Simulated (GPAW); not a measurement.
Input of a GPAW 26.7.0 run:

File run.py:

```python
from ase import Atoms
from ase.filters import FrechetCellFilter
from ase.io import write
from ase.optimize import BFGS
from gpaw import GPAW, PW

atoms = Atoms(['Pb', 'Te'],
              cell=[[0.0, 3.231, 3.231],
                    [3.231, 0.0, 3.231],
                    [3.231, 3.231, 0.0]],
              scaled_positions=[[0.0, 0.0, 0.0],
                                [0.5, 0.5, 0.5]],
              pbc=True)

calc = GPAW(mode=PW(600),
            xc='RPBE',
            kpts={'size': (7, 7, 7), 'gamma': True},
            occupations={'name': 'fermi-dirac', 'width': 0.05},
            nbands=19,
            convergence={'density': 1e-05, 'forces': 0.0001},
            maxiter=150,
            txt='gpaw.txt')
atoms.calc = calc
opt = BFGS(FrechetCellFilter(atoms), trajectory='relax.traj', logfile='-')
done = opt.run(fmax=0.02, steps=60)
calc.write('gs.gpw')
write('result.traj', atoms)
print('Converged:', done)
print('Cell:', atoms.cell.cellpar().round(4))
print('Volume:', round(atoms.get_volume(), 4))
print(atoms.get_scaled_positions().round(5))
```

Potentials or basis: the program's PAW data sets (release 1.2.1) made for this functional, pw.

The run is started by

```sh
$ OMP_NUM_THREADS=1 python run.py
```

Q: What does it give for the space group after relaxing (to 0.05 Å)?

A: Fm-3m (No. 225).

Q: Estimate the relaxed volume.

A: 36.59 Å³/atom.

Q: Estimate the relaxed cell.

A: a = 4.695 Å, b = 4.695 Å, c = 4.695 Å, α = 60.00°, β = 60.00°, γ = 60.00°.

Final structure:
```yaml
crystal:
  lattice:
    - [0.00000, 3.31984, 3.31984]
    - [3.31984, 0.00000, 3.31984]
    - [3.31984, 3.31984, 0.00000]
  atoms:
    - { symbol: Pb, position: [0.00000, 0.00000, 0.00000] }
    - { symbol: Te, position: [0.50000, 0.50000, 0.50000] }
```

Caveat: this odd mesh misses L, where the gap lies, so gap, dielectric constants and Born charges aren't listed; the real-space grid changes only in steps as the cell moves. Spin-orbit coupling is left out, which matters for the levels of Pb, Te.

The RPBE cell relaxation behind this (2 atoms in its input) took 59 s on one thread of Arm Neoverse V2. The host was shared, so the time is rough.
